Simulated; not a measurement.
A plane-wave DFT run (scalar-relativistic PAW potentials unless the input names others): input and command.

```yaml
crystal:
  lattice:
    - [4.0743056404, 0.0, 0.0]
    - [-2.0371528201, 3.5284521874, 0.0]
    - [0.0, 0.0, 4.5099486345]
  atoms:
    - { symbol: Ca, position: [0.0, 0.0, 0.0] }
    - { symbol: Ga, position: [0.33333333, 0.66666667, 0.5] }
    - { symbol: Ga, position: [0.66666667, 0.33333333, 0.5] }
basis:
  ecutwfc: 420
kpoints:
  mp_grid: { grid: [12, 11, 11] }
hamiltonian:
  xc: pbesol
scf:
  occupations: { method: gaussian, width: 0.1 }
  max_iter: 75
output:
  forces: true
  eigenvalues: true
  stress: true
```

```bash
dft run input.yaml --threads 1 --pin off --max-ram 1331MiB --backend cpu --events-out ev --progress --plain --runs-dir out
```

Abridged log:
```
Warning: crystal.symmetry: narrowed to the stabiliser of the k-point mesh — unitary ops 24 → 4; excluded 20 operations that carry a point of the 12×11×11 mesh (shift [0, 0, 0]) off the mesh (the run samples exactly the mesh kpoints.mp_grid names, as under crystal.symmetry.detect: false, and its converged state has the mesh's symmetry, not the crystal's; ε∞, the Born charges and the force constants of a linear response (`dielectric:` by the response, `phonons.method: dfpt`) are averaged over those of the crystal's operations that the state keeps within a tolerance, where `mesh_tensors`, `unaver ...
Pseudopotentials: kind: paw
Pseudopotential: Ca, paw, valence charge 10, recommended cutoff 420 eV (normal)
Pseudopotential: Ga, paw, valence charge 13, recommended cutoff 420 eV (normal)
Functional definition: PBEsol
Crystal: 3 atoms, lattice volume = 64.835 Å³
Basis set: ecut = 420 eV, 1263 PW (Γ), exchange–correlation on 60×60×64 points (8 copies of the dense FFT grid, shifted against one another)
Bands: 22, of which v1, the nominal top of the filled ones, is band 18 counted from 1 (17 counted from 0)
Symmetry: 4 space group operations
k-points: 402 of 1452
Initial density: superposition of atomic densities (neutral atoms: chi_scale 0, normalization atom), corrected by the library's trained network
Initial wavefunctions: pseudopotential atomic-orbital guess
Functional: x = pbesol(κ = 0.804, μ = 0.12345679), c = pbesol(β = 0.046)
SCF iter   1: F=—  HF=-9281.559544 eV  |F-HF|=—  |Δ(HF+E_count)|=         —  Δρ=4.57e-3  dr2=1.85e-2  ethr=1.77e-3  ⟨swp⟩=6.7  Hψ=44072  notcnv=0
SCF iter   2: F=—  HF=-9281.555901 eV  |F-HF|=—  |Δ(HF+E_count)|=   3.64e-3  Δρ=2.11e-3  dr2=6.41e-3  ethr=5.15e-5  ⟨swp⟩=2.3  Hψ=18320  notcnv=0  defer=2
SCF iter   3: F=—  HF=-9281.554354 eV  |F-HF|=—  |Δ(HF+E_count)|=   1.55e-3  Δρ=1.02e-3  dr2=1.18e-3  ethr=1.78e-5  ⟨swp⟩=3.0  Hψ=16112  notcnv=0  defer=2
SCF iter   4: F=—  HF=-9281.553932 eV  |F-HF|=—  |Δ(HF+E_count)|=   4.22e-4  Δρ=5.04e-4  dr2=2.92e-4  ethr=3.27e-6  ⟨swp⟩=2.0  Hψ=14371  notcnv=0  defer=2
SCF iter   5: F=—  HF=-9281.553863 eV  |F-HF|=—  |Δ(HF+E_count)|=   6.93e-5  Δρ=1.43e-4  dr2=1.62e-5  ethr=8.10e-7  ⟨swp⟩=3.0  Hψ=15431  notcnv=0  defer=2
SCF iter   6: F=—  HF=-9281.553860 eV  |F-HF|=—  |Δ(HF+E_count)|=   3.08e-6  Δρ=3.72e-5  dr2=1.36e-6  ethr=4.50e-8  ⟨swp⟩=2.0  Hψ=16115  notcnv=0  defer=11
SCF iter   7: F=-9281.553860 eV  HF=-9281.553860 eV  |F-HF|=5.27e-8  |Δ(HF+E_count)|=   1.51e-7  Δρ=8.93e-6  dr2=9.53e-8  ethr=2.78e-10  ⟨swp⟩=3.3  Hψ=35444  notcnv=0
SCF 1 converged in 7 iterations: F = -9281.553860 eV  dr2 = 9.53e-8
SCF converged after 7 iterations
Free energy (F): -9281.553860 eV
Harris-Foulkes:  -9281.553860 eV  (|F-HF|=5.27e-8)
Internal energy: -9281.546147 eV  (E = F + TS)
E sigma→0 (E₀):  -9281.550003 eV
Entropy (-TS):   -0.007713 eV (-2.571 meV/atom)
Fermi energy:    8.661353 eV
--- Forces (eV/Å), atoms counted from 1 ---
  atom   1  Ca     0.00000000     0.00000000     0.00000000
  atom   2  Ga    -0.01167309    -0.01018550     0.00000000
  atom   3  Ga     0.01167309     0.01018550     0.00000000
--- Stress (GPa, compression-positive) ---
        6.329127       0.005710       0.000000
        0.005710       6.238671       0.000000
        0.000000       0.000000      -1.462445
  P = ⅓ Tr σ = 3.7018 GPa (37.018 kbar)
```

One setting here is unusual or wrong in general: a mesh that breaks the symmetry (kpoints.mp_grid.grid: [12, 12, 10] → [12, 11, 11]). For this cell it did little harm to the result: the run converged in 7 SCF iterations (reference: 7) with an energy at zero smearing 0.59 meV/atom above the reference's, pressure 3.70 GPa, largest force 0.015 eV/Å, no gap on the mesh. The program drops the symmetry operations that the mesh breaks, which leaves more k-points to solve, 402 here. The stress tensor, though, breaks the crystal's symmetry by up to 0.05 GPa, which comes from the mesh. A reference run from the same start on usual settings converged with pressure 3.66 GPa, largest force 0.000 eV/Å, no gap on the mesh.

Of two timed runs behind this (inputs of 3 atoms), the shorter needed 5.2 s of wall time and the longer 13 s, on one thread (processor not recorded). Of these: PBEsol single point, 5.2 s. The program was a development build.
